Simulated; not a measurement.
MgGeP2:

```
CELL_PARAMETERS angstrom
-2.87964 2.87964 5.31203
2.87964 -2.87964 5.31203
2.87964 2.87964 -5.31203
ATOMIC_POSITIONS crystal
Ge 0.75000 0.25000 0.50000
Ge 0.00000 0.00000 0.00000
P 0.65544 0.12500 0.03044
P 0.09456 0.62500 0.96956
P 0.37500 0.34456 0.46956
P 0.87500 0.90544 0.53044
Mg 0.25000 0.75000 0.50000
Mg 0.50000 0.50000 0.00000
```

The cell comes from a database or a generator and needn't be the stable form of this composition.

Base run:

```yaml
Program: an electronic-structure code
Functional: LDA
Potentials_or_basis: built-in PAW
Cutoff: 420 eV
Density_cutoff: 1680 eV
k_mesh: 5 × 5 × 5
Occupations: fermi-dirac, width 0.05 eV
Spin: no spin polarisation
```

Its results: band gap on the k mesh 1.33 eV, direct; pressure -1.9 GPa; largest force 0.020 eV/Å.

Problem. The run is repeated on the same cell with these changes: functional from LDA to PBEsol. What comes out?

Solution. Band gap on the k mesh 1.35 eV, direct; pressure -0.2 GPa; largest force 0.027 eV/Å.

PBEsol binds less tightly than LDA, so the same cell stands under more pressure.

Caveats: the PAW data sets come from PBE, with cores solved anew for the run's functional, which leaves a small shift of forces and pressure.

Not every run made on this cell is shown here.

Wall time of the runs with 8 atoms in the input: PBEsol band structure, 6.8 s; LDA band structure, 12 s. They ran on 4 threads of Intel Xeon Platinum 8559C (Emerald Rapids). Launch command: `dft run input.yaml --threads 4 --pin off --max-ram 11264MiB --backend cpu --events-out ev --progress --plain --runs-dir out`. This isn't a like-for-like benchmark. The hosts were shared, and the program was a development build.
